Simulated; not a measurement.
Z2 indices of Lu2CCl2 — the program, plane waves and PAW

Space group R-3m (No. 166), 5 atoms in the cell of the first input below: a = 9.384 Å, b = 9.384 Å, c = 9.384 Å, α = 22.04°, β = 22.04°, γ = 22.04°.

The structure comes from the Materials Project database of computed cells (whether it is a measured phase wasn't checked), taken without relaxation (pressure 2.0 GPa with this functional, without spin–orbit coupling). Functional: PBE.

Input:

```yaml
crystal:
  lattice:
    - [1.7934108091, 1.0354262134, 9.1525977694]
    - [-1.7934108091, 1.0354262134, 9.1525977694]
    - [0.0, -2.0708524268, 9.1525977694]
  atoms:
    - { symbol: C, position: [0.5, 0.5, 0.5] }
    - { symbol: Cl, position: [0.72379356, 0.72379356, 0.72379356] }
    - { symbol: Cl, position: [0.27620644, 0.27620644, 0.27620644] }
    - { symbol: Lu, position: [0.11974589, 0.11974589, 0.11974589] }
    - { symbol: Lu, position: [0.88025411, 0.88025411, 0.88025411] }
basis:
  ecutwfc: 420
  ecutrho_ratio: 4
kpoints:
  mp_grid: { grid: [6, 6, 6] }
hamiltonian:
  xc: pbe
scf:
  occupations: { method: gaussian, width: 0.05 }
output:
  forces: true
  stress: true
  eigenvalues: true
  populations: true
  hubbard: { sites: [{ species: Lu, l: f }] }
  topological_invariants: true
magnetization:
  noncollinear: true
  spin_orbit: true
```

```bash
dft run input.yaml --threads 8 --pin off --max-ram 15360MiB --backend cpu --events-out ev --progress --plain --runs-dir out
```

Time: 64 s on 8 threads of Intel(R) Xeon(R) 6975P-C (Granite Rapids), with other jobs on the host, peak memory 1.8 GiB.

Without spin–orbit coupling the gap on a 10×10×10 mesh is 0.91 eV. With it, in a separate run (self-consistent on 8×8×8, bands on 12×12×12), a gap of 0.89 eV parts the filled from the empty bands (a gap on a mesh is an upper bound, as the edges may lie between its points, so gaps on unlike meshes don't measure the coupling's effect alone). The indices are those of the lowest 68 bands, and their direct separation from the next band is open.

Odd-parity bands among them at the eight time-reversal-invariant momenta (inversion centre at 0.000 0.000 0.000):

```tsv
k	odd bands
0.0 0.0 0.0	36
0.0 0.0 0.5	32
0.0 0.5 0.0	32
0.0 0.5 0.5	36
0.5 0.0 0.0	32
0.5 0.0 0.5	36
0.5 0.5 0.0	36
0.5 0.5 0.5	32
```

**Question.** What are the Z2 indices by the rule of Fu and Kane?

**Answer.** Each Kramers pair counts once, so δ = (−1)^(odd bands / 2): +, +, +, +, +, +, +, +. The product of all eight gives ν0, the products over the planes k_i = 1/2 the weak indices: (0;000). The Wilson-loop planes give (0;000).

**Question.** The cell is scaled in volume by 0.96 and 1.05 with the atoms carried along. Do the indices change?

**Answer.** No.

| volume ratio | pressure with spin–orbit coupling (GPa) | smallest direct separation sampled (eV) | at k | separation | Z2 |
| --- | --- | --- | --- | --- | --- |
| 0.96 | 5.8 | 0.920 | 0.00 0.00 -0.50 | open | (0;000) |
| 1.00 | 1.8 | 0.997 | 0.00 0.00 -0.50 | open | (0;000) |
| 1.05 | -2.2 | 1.074 | 0.00 0.00 -0.50 | open | (0;000) |

Caveats: Kohn–Sham gaps are too small; Z2 indices don't see topology that rests on crystal symmetry, and an even number of inversions cancels; atoms feel forces of up to 0.24 eV/Å at volume ratio 1.05; atoms feel forces of up to 0.40 eV/Å at volume ratio 0.96.

Lu2CCl2 comes out as an ordinary band insulator, and the parity counts show why. They are what closed-shell Lu, C and Cl ions would give. The Lu and Cl atoms form inversion pairs, so their filled shells supply equal numbers of even and odd states at every invariant momentum. Only carbon, which sits on an inversion centre displaced from the origin by half a lattice translation, makes a difference: its filled s and p states exchange parity labels between the two groups of momenta. This accounts for the change from 36 to 32 odd bands without any band inversion.

The sampled direct separation shrinks steadily on compression, probably because stronger overlap broadens the anion p valence bands and the empty, mainly Lu d bands. It remains far larger than the small shift one would expect from spin–orbit coupling at these band edges, so the trivial indices are not a near miss within the volumes computed. They do not rule out ordinary surface states, such as those from broken bonds at a cleaved edge.
